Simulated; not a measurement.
A run of the program is set up as follows.

File input.yaml:

```yaml
crystal:
  lattice:
    - [4.72500306, 0.0, 0.0]
    - [0.0, 4.72500306, 0.0]
    - [0.0, 0.0, 4.72500306]
  atoms:
    - { symbol: Ge, position: [0.15763663, 0.15763663, 0.15763663] }
    - { symbol: Ge, position: [0.65763663, 0.34236337, 0.84236337] }
    - { symbol: Ge, position: [0.84236337, 0.65763663, 0.34236337] }
    - { symbol: Ge, position: [0.34236337, 0.84236337, 0.65763663] }
    - { symbol: Mn, position: [0.86288818, 0.86288818, 0.86288818], spin: 4.0 }
    - { symbol: Mn, position: [0.36288818, 0.63711182, 0.13711182], spin: 4.0 }
    - { symbol: Mn, position: [0.13711182, 0.36288818, 0.63711182], spin: 4.0 }
    - { symbol: Mn, position: [0.63711182, 0.13711182, 0.36288818], spin: 4.0 }
hamiltonian:
  xc: lda
  pseudopotentials: { kind: paw }
magnetization:
  spin_polarized: true
kpoints:
  mp_grid: { grid: [6, 6, 6] }
scf:
  occupations: { method: fermi_dirac, width: 0.05 }
output:
  forces: true
  stress: true
  eigenvalues: true
relax:
  f_tol: 0.01
  max_steps: 40
  cell: { stress_tol: 0.05 }
```

Potentials or basis: built-in PAW.

Launch:

```console
$ dft run input.yaml --threads 4 --pin off --max-ram 11264MiB --backend cpu --events-out ev --progress --plain --runs-dir out
```

Task: Estimate the net moment.

Result: 3.81 μB per cell.

Task: What does it give for the absolute moment?

Result: 4.33 μB per cell.

Task: Estimate the site moments.

Result: Ge -0.03; Mn +0.96 μB.

The path:
```csv
step,energy change (eV),largest force (eV/Å),volume (Å³)
1,0.0000,0.1625,105.49
2,-0.2821,0.3589,99.72
3,-0.3569,0.0693,97.10
4,-0.3584,0.0065,96.72
5,-0.3584,0.0001,96.77
6,-0.3556,0.0003,96.77
```

Caveat: the plane-wave basis is chosen anew once the cell has moved, so the energies of steps on either side of that aren't comparable; the PAW data sets come from PBE, with cores solved anew for the run's functional, which leaves a small shift of forces and pressure.

Cost: the LDA cell relaxation behind this (8 atoms in its input) took 2.3 min of wall time on 4 threads of Arm Neoverse V1, with a peak memory of 0.66 GiB. The host was shared, and the program was a development build.
